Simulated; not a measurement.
CrWN2: single point with PBEsol

CrWN2:

```xyz
4
Lattice="1.4285 0.8247 5.3295 -1.4285 0.8247 5.3295 0.0000 -1.6494 5.3295" Properties=species:S:1:pos:R:3 pbc="T T T"
W     0.0000    0.0000    0.0258
Cr    0.0000    0.0000    2.6846
N     0.0000    0.0000   12.0336
N     0.0000    0.0000    9.3222
```

The cell comes from a database or a generator and needn't be the stable form of this composition.

```yaml
Program: an electronic-structure code
Task: single point
Functional: PBEsol
Potentials_or_basis: built-in PAW
Cutoff: "420 eV (not typed: the program's choice for these potentials)"
k_mesh: 11 × 11 × 11
Occupations: fermi-dirac, width 0.05 eV
Spin: collinear spin, ferromagnetic start
Starting_moments: "[0.0, 3.0, 0.0, 0.0] μB"
```

```
Pressure               : -9.2 GPa
Largest force          : 0.296 eV/Å
Band gap on the k mesh : none (metal or under the smearing width)
Net moment             : 1.53 μB per cell
Absolute moment        : 1.60 μB per cell
Site moments           : W +0.03; Cr +1.29; N -0.01, +0.01 μB
```

Forces in eV/Å, atoms in the order of the input:
```
W    0.000  0.000 -0.189
Cr   0.000  0.000 -0.228
N    0.000  0.000  0.121
N    0.000  0.000  0.296
```

Stress tensor (GPa, compression positive):
```
 -7.56   0.00   0.00
  0.00  -7.56   0.00
  0.00   0.00 -12.45
```

Levels at points of the mesh, in eV from the Fermi level:
Spin up:
```
           k point  band 17  band 18  band 19  band 20  band 21  band 22  band 23  band 24
(0.00, 0.00, 0.00)    -3.28    -1.48    -1.48    -0.24    -0.24     0.33     1.25     1.25
```
Spin down:
| k point | band 15 | band 16 | band 17 | band 18 | band 19 | band 20 | band 21 | band 22 |
| --- | --- | --- | --- | --- | --- | --- | --- | --- |
| (0.00, 0.00, 0.00) | -4.99 | -3.79 | -3.27 | -0.07 | -0.07 | 0.45 | 0.45 | 0.95 |

Wall time 15 s on 2 threads of Intel(R) Xeon(R) Platinum 8375C CPU @ 2.90GHz (Ice Lake), on a shared host, peak memory 0.62 GiB.

Caveat: the pressure holds a Pulay correction of +0.6 GPa for the finite cutoff; a cell with one magnetic atom can't hold antiferromagnetic order, which such compounds often take; the PAW data sets come from PBE, with cores solved anew for the run's functional, which leaves a small shift of forces and pressure. The run has no spin-orbit coupling, so splittings on W are missing.
